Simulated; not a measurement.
Input and command of a plane-wave DFT calculation:

```yaml
crystal:
  lattice:
    - [-1.8707112942, 1.8707112942, 4.1189881939]
    - [1.8707112942, -1.8707112942, 4.1189881939]
    - [1.8707112942, 1.8707112942, -4.1189881939]
  atoms:
    - { symbol: Al, position: [0.5, 0.5, 0.0] }
    - { symbol: Al, position: [0.75, 0.25, 0.5] }
    - { symbol: Al, position: [0.25, 0.75, 0.5] }
    - { symbol: V, position: [0.0, 0.0, 0.0] }
basis: {}
kpoints:
  mp_grid: { grid: [2, 2, 2] }
  band_path: { path: [[0, 0, 0], [0.5, 0, 0], [0.5, 0.5, 0.5]], npoints: 8 }
hamiltonian:
  xc: pbe
  hubbard: { sites: [{ species: V, l: d, u_eff: 0.99 }] }
  dispersion: d4
scf:
  occupations: { method: cold, width: 0.016 }
output:
  forces: true
  stress: true
  eigenvalues: true
```

```bash
dft run input.yaml --threads 1 --pin off --max-ram 1331MiB --backend cpu --events-out ev --progress --plain --runs-dir out
```

Processor: Arm Neoverse N1, 1 thread, on a host shared with other jobs.

**Question.** How long does it run, and how much memory does it take?

**Answer.** About 3.8 s on 1 thread of Arm Neoverse N1 (shared host), peak memory 0.28 GiB. It solves 15 bands at 4 k points (the mesh reduced by the symmetry that the task leaves, which can be less than the crystal's) with about 1097 plane waves, in 9 SCF iterations.
